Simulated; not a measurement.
The cell is SbBr3 (Pnma) from a database of computed structures; cell and atoms were relaxed with r2SCAN+rVV10. Space group Pnma (No. 62), orthorhombic; a = 8.122 Å, b = 9.770 Å, c = 6.698 Å in the conventional setting, 33.22 Å³ an atom. Sb has 3 Br at 2.54–2.56 Å; Br has 1 Sb at 2.56 Å; Br has 1 Sb at 2.54 Å.

```
Sb Br
1.0
     8.12193    0.00000    0.00000
     0.00000    9.77009    0.00000
     0.00000    0.00000    6.69825
Sb Br
4 12
Direct
  0.48524 0.25000 0.47694
  0.01476 0.75000 0.97694
  0.51476 0.75000 0.52306
  0.98524 0.25000 0.02306
  0.31496 0.93548 0.64113
  0.06715 0.25000 0.65773
  0.18504 0.06452 0.14113
  0.18504 0.43548 0.14113
  0.43285 0.75000 0.15773
  0.93285 0.75000 0.34227
  0.68504 0.06452 0.35887
  0.81496 0.93548 0.85887
  0.68504 0.43548 0.35887
  0.81496 0.56452 0.85887
  0.31496 0.56452 0.64113
  0.56715 0.25000 0.84227
```

The questions ask for values computed with a plane-wave code on this geometry. No magnetic order and no zero-point or thermal motion.

Given (4×4×4 mesh): The r2SCAN gap is indirect, 3.28 eV (Y to Γ), below the direct gap of 3.43 eV at Γ.

**Question.** How does the gap change from r2SCAN to PBE+SOC (4×4×4)?

**Answer.** With PBE+SOC the valence top lies at Y and the conduction bottom at Γ, 2.78 eV higher; the smallest vertical gap, at Γ, is 2.90 eV. The gap differs by -0.50 eV from r2SCAN's.

**Question.** Estimate the gap with HSE06 on 2×2×2.

**Answer.** The HSE06 gap is indirect, 3.79 eV (Y to Γ), below the direct gap of 3.91 eV at Γ. The gap differs by +0.51 eV from r2SCAN's.

**Question.** Estimate the gap with PBE0 on 2×2×2.

**Answer.** PBE0 gives an indirect gap of 4.49 eV, from Y to Γ; the least direct gap is 4.61 eV at Γ. The gap differs by +1.21 eV from r2SCAN's.

Only the levels marked +SOC include spin-orbit coupling.

The meshes of the hybrids are coarse, so their gaps aren't converged to the digits shown.

PBE's own run along the path (2.90 eV) came before the search for the edges and missed one, so it isn't listed.

Cost: 7 timed runs behind this (inputs of 16 atoms) took 21 s to 2.9 min of wall time each (median 64 s), on one NVIDIA H100 GPU, with 2 threads of AMD EPYC 7R13 (Zen 3). Among them: r2SCAN single point, 21 s; PBE band structure, 47 s; PBE0 single point, 64 s; HSE06 single point, 2 min; r2SCAN+rVV10 relaxation, 2.6 min. Each time covers all that its run computed. The hosts were shared, and the program was a development build.
